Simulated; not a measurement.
**Debugging a calculation of Te2Mo**

The input below was meant for crystalline Te2Mo, with r2SCAN, plane waves and PAW.

```yaml
crystal:
  lattice:
    - [6.3616090156, 0.0, 0.0]
    - [0.0, 3.48040306, 0.0]
    - [-0.0857412231, 0.0, 36.1758904685]
  atoms:
    - { symbol: Te, position: [0.07915213, 0.75, 0.44347268] }
    - { symbol: Te, position: [0.92084787, 0.25, 0.55652732] }
    - { symbol: Te, position: [0.5707489, 0.25, 0.45929642] }
    - { symbol: Te, position: [0.4292511, 0.75, 0.54070358] }
    - { symbol: Mo, position: [0.81865244, 0.75, 0.50253463] }
    - { symbol: Mo, position: [0.18134756, 0.25, 0.49746537] }
basis:
  ecutwfc: 500
kpoints:
  mp_grid: { grid: [1, 1, 1] }
hamiltonian:
  xc: r2scan
scf:
  occupations: { method: gaussian, width: 0.1 }
output:
  forces: true
  stress: true
  eigenvalues: true
```

Command:

```bash
dft run input.yaml --threads 1 --pin off --max-ram 2560MiB --backend cpu --events-out ev --progress --plain --runs-dir out
```

From the log (HF is the Harris–Foulkes energy, dr2 the density residual in eV):

```text
Pseudopotential: Te, paw, valence charge 16, recommended cutoff 500 eV (meta_gga)
Pseudopotential: Mo, paw, valence charge 14, recommended cutoff 500 eV (meta_gga)
Crystal: 6 atoms, lattice volume = 800.969 Å³
Basis set: ecut = 500 eV, 20359 PW (Γ), exchange–correlation on 192×108×1080 points (64 copies of the dense FFT grid, shifted against one another)
Bands: 56, of which v1, the nominal top of the filled ones, is band 46 counted from 1 (45 counted from 0)
Symmetry: 4 space group operations
Space group: P21/m (ITA 11), of the structure as read, at distance tolerance 9.3e-5 Å
k-points: 1
PAW frozen core: Te, regenerated for the run's functional (the file was generated under x = pbe(κ = 0.804, μ = 0.2195), c = pbe(β = 0.0667))
PAW frozen core: Mo, regenerated for the run's functional (the file was generated under x = pbe(κ = 0.804, μ = 0.2195), c = pbe(β = 0.0667))
Initial density: superposition of atomic densities, corrected by the library's trained network
SCF iter   1: HF=-37909.139755 eV  Δρ=1.99e-2  dr2=6.47e0  dr2_τ=2.08e-1
SCF iter   2: HF=-37910.049941 eV  Δρ=3.10e-2  dr2=2.63e1  dr2_τ=1.30e0  recentre
SCF iter   3: HF=-37908.946120 eV  Δρ=1.29e-2  dr2=2.75e0  dr2_τ=1.63e-2
SCF iter   4: HF=-37908.714387 eV  Δρ=3.06e-3  dr2=2.31e-1  dr2_τ=5.89e-3
automatic band count: iteration 4 solves 53 bands in place of 56: the levels show a gap, and the empty bands left out lie too high to hold charge; the band table lists the bands solved (type scf.n_extra_bands for more)
   ...
SCF iter  10: HF=-37908.684521 eV  Δρ=9.49e-6  dr2=1.03e-6  dr2_τ=6.67e-8
SCF iter  11: HF=-37908.684521 eV  Δρ=5.20e-6  dr2=5.41e-7  dr2_τ=4.05e-8
SCF iter  12: F=-37908.684521 eV  HF=-37908.684521 eV  Δρ=2.18e-6  dr2=6.81e-8  dr2_τ=6.29e-10
SCF 1 converged in 12 iterations: F = -37908.684521 eV  dr2 = 6.81e-8
SCF converged after 12 iterations
Free energy (F): -37908.684521 eV
E sigma→0 (E₀):  -37908.684518 eV
Entropy (-TS):   -0.000006 eV (-0.001 meV/atom)
Fermi energy:    -1.156923 eV
--- Forces (eV/Å), atoms counted from 1 ---
  atom   1  Te    -0.71247605     0.00000000     0.59429195
  atom   2  Te     0.71247605     0.00000000    -0.59429195
  atom   3  Te    -0.45478860     0.00000000    -0.21228249
  atom   4  Te     0.45478860     0.00000000     0.21228249
  atom   5  Mo     2.04319216     0.00000000     3.14371979
  atom   6  Mo    -2.04319216     0.00000000    -3.14371979
--- Stress (GPa, compression-positive) ---
       -0.218794       0.000000       0.925737
        0.000000       1.759549       0.000000
        0.925738       0.000000      -0.245746
  P = ⅓ Tr σ = 0.4317 GPa (4.317 kbar)
```

Task: What is the cause?
A. Starting moments far too small
B. Lattice vectors converted from bohr twice
C. One k-point for a metal
D. Lattice vectors in bohr read as angstrom
E. Two atoms' positions swapped

Result: C. One point can't sample a Fermi surface. The cure is a converged mesh.

The change to the input:

```diff
 kpoints:
-  mp_grid: { grid: [1, 1, 1] }
+  mp_grid: { grid: [6, 10, 1] }
```

The mended run converges, with a pressure of -0.01 GPa, a largest force of 0.084 eV/Å, no gap. The faulty run's energy lay 1.24 eV per atom higher.

The mended run took 2.7 min on 1 thread of Intel(R) Xeon(R) Platinum 8488C (Sapphire Rapids) (shared host), peak memory 2.2 GiB.